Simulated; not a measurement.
The system is TlBr.

```
CELL_PARAMETERS angstrom
3.98000 0.00000 0.00000
0.00000 3.98000 0.00000
0.00000 0.00000 3.98000
ATOMIC_POSITIONS crystal
Tl 0.00000 0.00000 0.00000
Br 0.50000 0.50000 0.50000
```

```yaml
Program: an electronic-structure code
Task: relaxation of cell and atoms
Functional: BLYP
Dispersion: D4
Potentials_or_basis: all-electron LAPW, scalar-relativistic
Basis_error_allowed: 0.001 eV/atom
k_mesh: 7 × 7 × 7
Occupations: fermi-dirac, width 0.05 eV
Spin: no spin polarisation
```

At the start: volume 31.52 Å³/atom.

Task: Where does the relaxation end?

Result: Over 6 steps the energy falls by 167.4 meV/atom and the volume is 35.54 Å³/atom (+12.8 %); space group Pm-3m (No. 221, to 0.05 Å).

The path:
| step | energy change (eV) | largest force (eV/Å) | volume (Å³) |
| --- | --- | --- | --- |
| 1 | 0.0000 | 0.0000 | 63.04 |
| 2 | -0.3196 | 0.0000 | 72.72 |
| 3 | -0.3302 | 0.0000 | 71.90 |
| 4 | -0.3347 | 0.0000 | 71.19 |
| 5 | -0.3348 | 0.0000 | 71.09 |
| 6 | -0.3348 | 0.0000 | 71.09 |

Final structure:
```
Tl Br
1.0
     4.14256    0.00000    0.00000
     0.00000    4.14256    0.00000
     0.00000    0.00000    4.14256
Tl Br
1 1
Direct
  0.00000 0.00000 0.00000
  0.50000 0.50000 0.50000
```

Caveat: the volume moved by +13 % from the deposited cell, more than functionals usually miss.

Timing: the BLYP+D4 cell relaxation behind this (2 atoms in its input) took 33 s (wall time) on one thread of Arm Neoverse V1, with a peak memory of 0.28 GiB. The command was `dft run input.yaml --threads 1 --pin off --max-ram 3072MiB --backend cpu --events-out ev --progress --plain --runs-dir out`. The host was shared with other jobs. The program was a development build.
